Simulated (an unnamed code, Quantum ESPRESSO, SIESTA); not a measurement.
# Li3ClO: 3 runs at one level of theory

```
CELL_PARAMETERS angstrom
3.90834 0.00000 0.00000
0.00000 3.90834 0.00000
0.00000 0.00000 3.90834
ATOMIC_POSITIONS crystal
Cl 0.00000 0.00000 0.00000
O 0.50000 0.50000 0.50000
Li 0.50000 0.50000 0.00000
Li 0.50000 0.00000 0.50000
Li 0.00000 0.50000 0.50000
```

The cell comes from a database or a generator and needn't be the stable form of this composition.

Alike in all runs: task band structure; functional PBEsol; k mesh 7 × 7 × 7; occupations fermi-dirac, width 0.05 eV; no spin polarisation; no spin-orbit coupling. Pressure is positive in compression and, in plane waves, holds the error of the finite cutoff. Gaps are the smaller of the mesh's and the band path's.

```tsv
program and potentials	plane-wave cutoff (eV)	notes	band gap (eV)	pressure (GPa)
Quantum ESPRESSO, GBRV 1.5 PBEsol	612	-	4.61	-2.68
SIESTA, files PseudoDojo sr-pbesol-0.4.1-standard, DZP (energy shift 0.003 Ry; two zetas on semicore shells)	-	atomic basis	4.75	-2.22
unnamed code, all-electron LAPW, scalar-relativistic	-	-	?	?
```

Task: Estimate from the other rows what the run with the unnamed code, all-electron LAPW, scalar-relativistic gave.

Result: Band gap 4.60 eV; pressure -2.72 GPa. The other rows, which needn't bracket it: band gap 4.61 to 4.75; pressure -2.68 to -2.22.

The unnamed code was a development build. The version of Quantum ESPRESSO was 7.5.
